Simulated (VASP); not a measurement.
# Cr3Fe (I4/mmm) in VASP: runs at scaled volumes, part 2 of 2

VASP 6.6.1. Earlier steps stand in the parts before.

## Step 4: Equation of state, PBE, collinear spin, ferromagnetic start, 11.34 Å³/atom (volume scaled by 0.98)

The input, INCAR:

```
ALGO = Normal
EDIFF = 1E-7
ENCUT = 520
GGA = PE
ISIF = 2
ISMEAR = -1
ISPIN = 2
LASPH = True
LCHARG = False
LMAXMIX = 4
LORBIT = 11
LREAL = False
LWAVE = False
MAGMOM = 3 3 3 3
NBANDS = 34
NELM = 100
PREC = Accurate
SIGMA = 0.05
```

The input, KPOINTS:

```
k-points
0
Gamma
  11 11 11
```

The input, POSCAR:

```
Cr3Fe
1.0
   -1.6817039408      1.6817039408      4.0089690098
    1.6817039408     -1.6817039408      4.0089690098
    1.6817039408      1.6817039408     -4.0089690098
Fe Cr
1 3
Direct
    0.0000000000      0.0000000000      0.0000000000
    0.2500000000      0.7500000000      0.5000000000
    0.7500000000      0.2500000000      0.5000000000
    0.5000000000      0.5000000000      0.0000000000
```

Potentials or basis: VASP PAW PBE potentials, release 64 (Fe, Cr_pv).

Started as:

```console
$ cat potpaw_PBE.64/Fe/POTCAR potpaw_PBE.64/Cr_pv/POTCAR > POTCAR
$ mpirun -np 1 vasp_std > vasp.out
```

OUTCAR:

```text
EDIFF = 1E-7
   ENCUT = 520
   GGA = PE
   ISIF = 2
   ISMEAR = -1
   ISPIN = 2
   LASPH = True
   LORBIT = 11
   LREAL = False
   NELM = 100
   PREC = Accurate

 Found    126 irreducible k-points:

 Following reciprocal coordinates:
            Coordinates               Weight
  0.000000  0.000000  0.000000      1.000000
  0.090909  0.000000  0.000000      8.000000
  0.181818  0.000000  0.000000      8.000000
  0.272727  0.000000 -0.000000      8.000000
  0.363636  0.000000 -0.000000      8.000000
  0.454545  0.000000 -0.000000      8.000000
   k-points           NKPTS =    126   k-points in BZ     NKDIM =    126   number of bands    NBANDS=     34
   number of dos      NEDOS =    301   number of ions     NIONS =      4
   total plane-waves  NPLWV =  46656
   dimension x,y,z NGX =    36 NGY =   36 NGZ =   36
   dimension x,y,z NGXF=    72 NGYF=   72 NGZF=   72
   ions per type =               1   3
   NGX,Y,Z   is equivalent  to a cutoff of  12.84, 12.84, 12.84 a.u.
   NGXF,Y,Z  is equivalent  to a cutoff of  25.68, 25.68, 25.68 a.u.
 SYSTEM =  unknown system
   PREC   = accura    normal or accurate (medium, high low for compatibility)
   ISTART =      0    job   : 0-new  1-cont  2-samecut
   ICHARG =      2    charge: 1-file 2-atom 10-const
   ISPIN  =      2    spin polarized calculation?
   LNONCOLLINEAR =      F non collinear calculations
   LSORBIT =      F    spin-orbit coupling
   LASPH  =      T    aspherical Exc in radial PAW
   ENCUT  =  520.0 eV  38.22 Ry    6.18 a.u.   8.67  8.67  8.67*2*pi/ulx,y,z
   NELM   =    100;   NELMIN=  2; NELMDL= -5     # of ELM steps
   EDIFF  = 0.1E-06   stopping-criterion for ELM
   LREAL  =      F    real-space projection
   EDIFFG = 0.1E-05   stopping-criterion for IOM
   NSW    =      0    number of steps for IOM
   IBRION =     -1    ionic relax: 0-MD 1-quasi-New 2-CG
   NFREE  =      0    steps in history (QN), initial steepest desc. (CG)
   ISIF   =      2    stress and relaxation
   ISYM   =      2    0-nonsym 1-usesym 2-fastsym
   POTIM  = 0.5000    time-step for ionic-motion
   TEBEG  =    0.0;   TEEND  =   0.0 temperature during run
   PSTRESS=    0.0 pullay stress
   NELECT =      44.0000    total number of electrons
   NUPDOWN=      -1.0000    fix difference up-down
   EMIN   =  10.00;   EMAX   =-10.00  energy-range for DOS
   EFERMI =   0.00;   METHOD = LEGACY
   ISMEAR =    -1;   SIGMA  =   0.05  broadening in eV -4-tet -1-fermi 0-gaus
   EFERMI_NEDOS =   21; number of points for ismear=-14 and -15
   IALGO  =     38    algorithm
   IMIX   =      4    mixing-type and parameters
     AMIX     =   0.40;   BMIX     =  1.00
     AMIX_MAG =   1.60;   BMIX_MAG =  1.00
  volume/ion in A,a.u.               =      11.34        76.51
  Fermi-wavevector in a.u.,A,eV,Ry     =   1.620672  3.062626 35.736760  2.626578
  Thomas-Fermi vector in A             =   2.714573
   LORBIT       =     11    0 simple, 1 ext, 2 COOP (PROOUT), +10 PAW based schemes
   GGA     = PE    functional components
   LHFCALC =     F    Hartree Fock is set to
   AEXX    =    0.0000 exact exchange contribution
   IVDW    =     0    specifies the selected vdW correction
   LEPSILON=     F    determine dielectric tensor
   LRPA    =     F    only Hartree local field effects (RPA)
 spin polarized calculation
  energy-cutoff  :      520.00
  volume of cell :       45.35
 maximum number of plane-waves:      1239
   NGX = 17   NGY = 17   NGZ = 17

 number of electron      44.0000012 magnetization       0.0020010

 number of electron      44.0000012 magnetization      -0.0002062

 Free energy of the ion-electron system (eV)
  ---------------------------------------------------
  ext. energy  EPLUGINS =         0.00000000
  ---------------------------------------------------
  free energy    TOTEN  =       -35.71722841 eV

  energy without entropy =      -35.65816888  energy(sigma->0) =      -35.68769864

 E-fermi :   9.8464     XC(G=0): -13.6213

 val. band max:        9.8389209722   @ k =  -0.1818  -0.2727   0.0909
 cond. band min:       9.8472954442   @ k =   0.3636   0.2727   0.1818
 fundamental gap:      0.0083744720
 Fermi energy:         9.8463546466

 spin component 1

 k-point     1 :       0.0000    0.0000    0.0000
  band No.  band energies     occupation
      1     -33.4802      1.00000
      2     -33.4750      1.00000
      3     -33.4750      1.00000
      4     -33.3015      1.00000
      5     -33.3015      1.00000
      6     -33.0054      1.00000
[... 26 lines left out ...]
     33      17.1543      0.00000
     34      17.1548      0.00000

 k-point     2 :       0.0909    0.0000    0.0000
  band No.  band energies     occupation
      1     -33.4950      1.00000
      2     -33.4621      1.00000
      3     -33.4407      1.00000
      4     -33.3064      1.00000
      5     -33.3005      1.00000
      6     -33.0043      1.00000
[... 26 lines left out ...]
     33      17.1541      0.00000
     34      17.1545      0.00000
[... 109 lines left out ...]
     33      16.2611      0.00000
     34      16.9325      0.00000

 k-point     6 :       0.4545    0.0000   -0.0000
  band No.  band energies     occupation
      1     -33.4185      1.00000
      2     -33.3442      1.00000
      3     -33.3358      1.00000
      4     -33.1470      1.00000
      5     -33.1434      1.00000
      6     -33.1029      1.00000
[... 26 lines left out ...]
     33      15.8069      0.00000
     34      16.9320      0.00000

 [... further k-points ...]

 spin component 2

 k-point     1 :       0.0000    0.0000    0.0000
  band No.  band energies     occupation
      1     -33.4802      1.00000
      2     -33.4750      1.00000
      3     -33.4750      1.00000
      4     -33.3015      1.00000
      5     -33.3015      1.00000
      6     -33.0054      1.00000
[... 26 lines left out ...]
     33      17.1543      0.00000
     34      17.1548      0.00000

 k-point     2 :       0.0909    0.0000    0.0000
  band No.  band energies     occupation
      1     -33.4950      1.00000
      2     -33.4621      1.00000
      3     -33.4407      1.00000
      4     -33.3064      1.00000
      5     -33.3005      1.00000
      6     -33.0043      1.00000
[... 26 lines left out ...]
     33      17.1541      0.00000
     34      17.1545      0.00000
[... 109 lines left out ...]
     33      16.2611      0.00000
     34      16.9396      0.00000

 k-point     6 :       0.4545    0.0000   -0.0000
  band No.  band energies     occupation
      1     -33.4184      1.00000
      2     -33.3442      1.00000
      3     -33.3358      1.00000
      4     -33.1470      1.00000
      5     -33.1434      1.00000
      6     -33.1029      1.00000
[... 26 lines left out ...]
     33      15.8069      0.00000
     34      16.9382      0.00000

 [... further k-points ...]

------------------------ aborting loop because EDIFF is reached ----------------------------------------

  FORCE on cell =-STRESS in cart. coord.  units (eV):
  Direction    XX          YY          ZZ          XY          YZ          ZX
  --------------------------------------------------------------------------------------
  -------------------------------------------------------------------------------------
  Total        1.2772971      1.2772971     -0.9171992      0.0000000      0.0000000      0.0000000
  in kB       45.1243263     45.1243263    -32.4027959      0.0000000      0.0000000      0.0000000
  external PRESSURE =      19.2819523 kB  Pullay stress =       0.0000000 kB

 VOLUME and BASIS-vectors are now :
 -----------------------------------------------------------------------------
  energy-cutoff  :      520.00
  volume of cell :       45.35
      direct lattice vectors                 reciprocal lattice vectors
    -1.681703941  1.681703941  4.008969010     0.000000000  0.297317493  0.124720345
     1.681703941 -1.681703941  4.008969010     0.297317493  0.000000000  0.124720345
     1.681703941  1.681703941 -4.008969010     0.297317493  0.297317493  0.000000000

 POSITION                                       TOTAL-FORCE (eV/Angst)
 -----------------------------------------------------------------------------------
      0.00000      0.00000      0.00000         0.000000     -0.000000      0.000000
      1.68170      0.00000      2.00448        -0.000000      0.000000     -0.000000
      0.00000      1.68170      2.00448         0.000000     -0.000000     -0.000000
      0.00000      0.00000      4.00897         0.000000     -0.000000      0.000000
 -----------------------------------------------------------------------------------
    total drift:                               -0.000000      0.000000      0.000000

  FREE ENERGIE OF THE ION-ELECTRON SYSTEM (eV)
  ---------------------------------------------------
  free  energy   TOTEN  =       -35.7172284106 eV

  energy  without entropy=      -35.6581688758  energy(sigma->0) =      -35.68769864

 total charge

# of ion       s       p       d       tot
------------------------------------------
    1        0.543   0.614   6.342   7.499
    2        0.441   6.388   4.242  11.070
    3        0.441   6.388   4.242  11.070
    4        0.437   6.397   4.178  11.013
--------------------------------------------------
tot          1.862  19.787  19.004  40.652

 magnetization (x)

# of ion       s       p       d       tot
------------------------------------------
    1       -0.000  -0.000  -0.000  -0.000
    2       -0.000   0.000  -0.000  -0.000
    3       -0.000   0.000  -0.000  -0.000
    4        0.000  -0.000   0.000   0.000
--------------------------------------------------
tot          0.000  -0.000  -0.000  -0.000
```

OSZICAR:

```text
N       E                     dE             d eps       ncg     rms          rms(c)
DAV:   1     0.500012779858E+03    0.50001E+03   -0.24095E+04 17792   0.168E+03
DAV:   2    -0.100333646289E+02   -0.51005E+03   -0.48891E+03 17278   0.469E+02
DAV:   3    -0.370438501480E+02   -0.27010E+02   -0.25198E+02 17716   0.129E+02
DAV:   4    -0.376551735933E+02   -0.61132E+00   -0.60771E+00 18686   0.200E+01
[... 23 lines left out ...]
DAV:  28    -0.357172271809E+02   -0.29233E-05   -0.34036E-05 23974   0.561E-02    0.117E-02
DAV:  29    -0.357172280044E+02   -0.82356E-06   -0.12917E-05 25320   0.335E-02    0.407E-03
DAV:  30    -0.357172284404E+02   -0.43594E-06   -0.10617E-05 22788   0.271E-02    0.308E-03
DAV:  31    -0.357172283884E+02    0.51993E-07   -0.13113E-06 19352   0.109E-02    0.713E-04
DAV:  32    -0.357172284106E+02   -0.22244E-07   -0.23200E-07 10444   0.502E-03
   1 F= -.35717228E+02 E0= -.35687699E+02  d E =-.590595E-01  mag=     0.0004
```

It took 15 min on 1 thread of AMD EPYC 9R45 (Zen 5), shared host; peak memory 0.41 GiB.

Results:

* Free energy: -35.7172 eV
* Pressure: 1.9 GPa
* Band gap on the k mesh: none (metal or under the smearing width)
* Net moment: 0.00 μB per cell
* Valence electrons inside the program's atomic spheres: Fe 7.50; Cr 11.07, 11.01

Caveat: the starting moments collapsed, and a magnetic state may lie lower.
